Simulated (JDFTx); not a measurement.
RbH under changes of volume

One of the cells (27.503 Å³/atom); the others are scaled copies at fixed shape and fractional positions:

```
Rb H
1.0
     0.00000    3.01850    3.01850
     3.01850    0.00000    3.01850
     3.01850    3.01850    0.00000
Rb H
1 1
Direct
  0.00000 0.00000 0.00000
  0.50000 0.50000 0.50000
```

```yaml
Program: JDFTx 1.7.0 (patched build)
Functional: LDA
Potentials_or_basis: PseudoDojo-SR-LDA-0.4.1-standard with smoothed tails
Cutoff: 1007 eV
Density_cutoff: 8055 eV
k_mesh: 8 × 8 × 8
Occupations: fermi-dirac, width 0.05 eV
Spin: no spin polarisation
```

| volume (Å³/atom) | energy over the lowest point (meV/atom) | pressure (GPa) | gap on the mesh (eV) |
| --- | --- | --- | --- |
| 25.852 | 0.00 | -0.9 | 2.49 |
| 26.402 | 3.32 | -1.1 | 2.51 |
| 26.953 | 7.38 | -1.3 | 2.52 |
| 27.503 | 12.11 | -1.5 | 2.54 |
| 28.053 | 17.45 | -1.6 | 2.55 |
| 28.603 | 23.32 | -1.8 | 2.56 |
| 29.153 | ? | ? | ? |

Q: What does the run at 29.153 Å³/atom give?

A: Energy over the lowest point 29.66 meV/atom; pressure -1.9 GPa; gap on the mesh 2.56 eV.

Worked out: A Birch-Murnaghan fit of order 3 (a polynomial in V^(-2/3)) to the other rows has no minimum within the range. It gives 29.69 meV/atom at 29.153 Å³/atom, against the run's 29.66, and -dE/dV = -1.9 GPa, against -1.9. A straight line through the other rows of the gap, of slope 0.693 eV per unit of ln V (its deformation potential), extrapolates to 2.58 eV, against the run's 2.56.

Energies are extrapolated to zero smearing.

A mesh can miss the band edges. Spin-orbit coupling on Rb is left out.

Run times: 7 timed runs behind this (LDA equation of state; inputs of 2 atoms) needed 65 to 70 s of wall time each (median 69 s), on one thread of Arm Neoverse V1. Launch command: `jdftx -c 1 -i RbH.in -o RbH.out`. The hosts were shared with other jobs.
